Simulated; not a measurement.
Crystal: MgS.

```xyz
4
Lattice="4.0346 0.0000 0.0000 -2.0173 3.4941 0.0000 0.0000 0.0000 6.4323" Properties=species:S:1:pos:R:3 pbc="T T T"
S     2.0173    1.1647    5.6556
S     0.0000    2.3294    2.4394
Mg    0.0000    2.3294    6.4050
Mg    2.0173    1.1647    3.1888
```

The cell comes from a database or a generator and needn't be the stable form of this composition.

Base run:

```yaml
Program: an electronic-structure code
Functional: LDA
Potentials_or_basis: all-electron LAPW, scalar-relativistic
Cutoff: 192 eV
Density_cutoff: 769 eV
Basis_error_allowed: 0.002 eV/atom
k_mesh: 8 × 8 × 4
Occupations: fermi-dirac, width 0.05 eV
Spin: no spin polarisation
```

Its results: band gap on the k mesh 3.15 eV, direct; pressure -2.1 GPa; largest force 0.052 eV/Å.

The run is repeated on the same cell with these changes: functional from LDA to r2SCAN. What comes out?

Band gap on the k mesh 4.12 eV, direct; pressure 0.0 GPa; largest force 0.055 eV/Å.

r2SCAN gives the wider gap, since meta-GGAs in the generalised Kohn-Sham scheme recover part of the derivative discontinuity.

Not every run made on this cell is shown here.

Wall time of the runs with 4 atoms in the input: LDA band structure, 11 s; r2SCAN band structure, 14 s. They ran on 2 threads of Intel Xeon at 2.7 GHz. This isn't a like-for-like benchmark. The hosts were shared, so the times are rough. The program was a development build.
